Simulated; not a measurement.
## Two inputs for YRhO3

This input was run with an electronic-structure code:

```yaml
crystal:
  lattice:
    - [5.75872435, 0.0, 0.0]
    - [0.0, 7.58046239, 0.0]
    - [0.0, 0.0, 5.22677739]
  atoms:
    - { symbol: "Y", position: [0.41627963, 0.25, 0.02965172], spin: 0.2 }
    - { symbol: "Y", position: [0.58372037, 0.75, 0.97034828], spin: 0.2 }
    - { symbol: "Y", position: [0.08372037, 0.75, 0.52965172], spin: 0.2 }
    - { symbol: "Y", position: [0.91627963, 0.25, 0.47034828], spin: 0.2 }
    - { symbol: Rh, position: [0.0, 0.0, 0.0], spin: 0.2 }
    - { symbol: Rh, position: [0.5, 0.0, 0.5], spin: 0.2 }
    - { symbol: Rh, position: [0.0, 0.5, 0.0], spin: 0.2 }
    - { symbol: Rh, position: [0.5, 0.5, 0.5], spin: 0.2 }
    - { symbol: O, position: [0.19036868, 0.06132476, 0.3234122], spin: 0.2 }
    - { symbol: O, position: [0.80963132, 0.93867524, 0.6765878], spin: 0.2 }
    - { symbol: O, position: [0.30963132, 0.93867524, 0.8234122], spin: 0.2 }
    - { symbol: O, position: [0.80963132, 0.56132476, 0.6765878], spin: 0.2 }
    - { symbol: O, position: [0.69036868, 0.06132476, 0.1765878], spin: 0.2 }
    - { symbol: O, position: [0.19036868, 0.43867524, 0.3234122], spin: 0.2 }
    - { symbol: O, position: [0.69036868, 0.43867524, 0.1765878], spin: 0.2 }
    - { symbol: O, position: [0.30963132, 0.56132476, 0.8234122], spin: 0.2 }
    - { symbol: O, position: [0.55146355, 0.25, 0.63223244], spin: 0.2 }
    - { symbol: O, position: [0.44853645, 0.75, 0.36776756], spin: 0.2 }
    - { symbol: O, position: [0.94853645, 0.75, 0.13223244], spin: 0.2 }
    - { symbol: O, position: [0.05146355, 0.25, 0.86776756], spin: 0.2 }
kpoints:
  mp_grid: { grid: [3, 2, 4] }
scf:
  occupations: { method: fermi_dirac, width: 0.02 }
hamiltonian:
  xc: pbe
  pseudopotentials: { kind: paw }
  dispersion: d3bj
output:
  forces: true
  stress: true
  populations: true
  efg: { quadrupole_moments_barn: { O: -0.02558 }, contact_densities: true }
magnetization:
  spin_polarized: true
```

It converged. Of its output the block on the nuclei alone is shown, without the SCF iterations, energies, forces and stress (one atom of each set):

```
--- PAW observables at the nuclei: V_zz in 10²¹ V/m², potentials from the cell's mean, atoms counted from 1 ---
  atom   1  Y  V_zz =    -8.305530   η = 0.4659   by run symmetry: allowed
            electrostatic potential = -5719.834904 V   contact ρ = 443890.570515 e/Å³   contact ρ_s (e/Å³): all electrons -0.000001, valence -0.000001
  atom   5  Rh V_zz =    -3.702830   η = 0.8348   by run symmetry: allowed
            electrostatic potential = -7020.007015 V   contact ρ = 789862.265235 e/Å³   contact ρ_s (e/Å³): all electrons -0.000002, valence -0.000002
  atom   9  O  V_zz =   +10.964756   η = 0.3476   by run symmetry: allowed   C_q = -6.7819 MHz
            electrostatic potential = -628.684268 V   contact ρ = 2157.006514 e/Å³   contact ρ_s (e/Å³): all electrons +0.000001, valence +0.000001
  atom  17  O  V_zz =   +10.017338   η = 0.6678   by run symmetry: allowed   C_q = -6.1959 MHz
            electrostatic potential = -628.724886 V   contact ρ = 2157.002037 e/Å³   contact ρ_s (e/Å³): all electrons +0.000001, valence +0.000001
```

**Question.** Can these gradients be trusted, and how do they compare with a run on standard settings?

**Answer.** Not as converged values. Against the standard input the change is `kpoints.mp_grid.grid`: [4, 3, 5] → [3, 2, 4]; `hamiltonian.dispersion`: not typed → d3bj; `magnetization`: not typed → {spin_polarized: true}. A site carries the number of its first atom; V_zz in 10²¹ V/m².

```json
{"site": "Y", "V_zz standard": "-8.31", "η standard": "0.47", "V_zz here": "-8.31", "η here": "0.47"}
{"site": "Rh", "V_zz standard": "-3.63", "η standard": "0.84", "V_zz here": "-3.70", "η here": "0.83"}
{"site": "O9", "V_zz standard": "10.96", "η standard": "0.35", "V_zz here": "10.96", "η here": "0.35"}
{"site": "O17", "V_zz standard": "9.91", "η standard": "0.68", "V_zz here": "10.02", "η here": "0.67"}
```

The largest change of V_zz is on O17, from 9.91 to 10.02. In per cent, |V_zz| changes by 0 on Y, +2 on Rh, 0 to +1 on O (all sites that start above 0.5). The dispersion term itself leaves the density as it is. SCF iterations: 7 and 11. New warnings: seeded moment not kept. In the changed run the k-mesh is coarser than the standard one, so its values aren't converged ones.

On the reference run: Without spin–orbit coupling (the program notes it for Rh and Y) the gradients can shift by some per cent, and by up to a factor of two, as the program warns. With these PAW files V_zz is typically within 2 to 3 % of all-electron values, but misses above 10 % occur on Rh.

Of two timed runs behind this (inputs of 20 atoms), the shorter needed 20 s of wall time and the longer 38 s, on one thread of Intel Xeon 6975P-C (Granite Rapids). Launch command: `dft run input.yaml --threads 1 --pin off --max-ram 2560MiB --backend cpu --events-out ev --progress --plain --runs-dir out`. The hosts were shared, and the program was a development build.
